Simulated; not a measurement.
Method: DFT PBE, scalar-relativistic, plane waves, PAW. Settings: cutoff 420 eV, Γ-centred meshes spaced at most about 0.3 Å⁻¹, and about 0.25 Å⁻¹ or finer for metals (2π included), Gaussian smearing. Collinear spin in cells that started with moments and kept them past the coarse steps, no spin elsewhere.

Temperature and zero-point effects are left out.

Two forms of ScAl₂ were relaxed alike.

A. (site moments Sc 0.4 (×2) μB)

```
Sc Al
1.0
     4.69075    0.00000    0.00000
     0.00000    4.69075    0.00000
     0.00000    0.00000    6.13382
Sc Al
2 4
Direct
  0.50000 0.00000 0.50000
  0.00000 0.50000 0.50000
  0.50000 0.50000 0.77654
  0.50000 0.00000 0.00000
  0.00000 0.50000 0.00000
  0.50000 0.50000 0.22346
```

B. (no spin)

```
Sc Al
1.0
     3.05934    0.00000    0.00000
    -1.52967    2.64947    0.00000
     0.00000    0.00000    7.13551
Sc Al
1 2
Direct
  0.00000 0.00000 0.00000
  0.33333 0.66667 0.65701
  0.66667 0.33333 0.34299
```

Question: Which is lower in energy, and by how much?

Answer: B is lower, by 205 meV/atom. A has space group P4/mmm (No. 123), 22.5 Å³/atom and no gap on its mesh; B has Sc and Al ordered on fcc sites, space group P-3m1 (No. 164), 19.3 Å³/atom and no gap. Counting all near atoms (those within 1.25 times the shortest distance at each site; a plus sign parts nearer from farther groups; a slash parts the counts of unlike sites), A has Sc 10, Al 4+6/9+1 and B has Sc 12, Al 12. Their magnetic states differ too. The denser one is the lower, and pressure would at first widen the difference. Both come from invented guesses. A third cell relaxed alike, in Fd-3m (a Materials Project cell), lies 0.41 eV/atom below the lower of the two.

The magnetic state reached may not be the lowest. Cells relaxed within their symmetry can be saddle points; a later kick test found a lower structure for ScAl2 P-3m1.

Some types were kept out of the candidates beforehand, so the set may lack a known form.

B lies 205 meV/atom below A, most probably because its close packing suits metallic bonding better. A leaves empty channels along c, so its atoms have fewer close neighbours over which to share the delocalised Al s,p and Sc d electrons. The Sc moments in A probably reflect d states narrowed by this open framework. They don't explain the ordering, since allowing spin polarisation in B could only lower its energy further.

Dense packing alone is not enough, however. B puts the larger Sc and smaller Al atoms in layers that must share one in-plane lattice constant, which suggests a size-mismatch strain. The Fd-3m cell, 0.41 eV/atom lower still, fits the known cubic Laves phase of ScAl₂, where Sc occupies roomy cages in a network of Al tetrahedra. That arrangement accommodates the size difference and favours Sc–Al contacts. The preference for B over A is therefore a ranking of two unfavourable packings, and neither is supported as the ground state.

Time and hardware: 3 of the runs behind this (PBE cell relaxation; inputs of 3 to 6 atoms) needed 14 to 74 s of wall time each, on one thread of Intel Xeon 6975P-C (Granite Rapids). Launch command: `dft run input.yaml --threads 1 --pin off --max-ram 2560MiB --backend cpu --events-out ev --progress --plain --runs-dir out`. The hosts were shared, and the program was a development build.
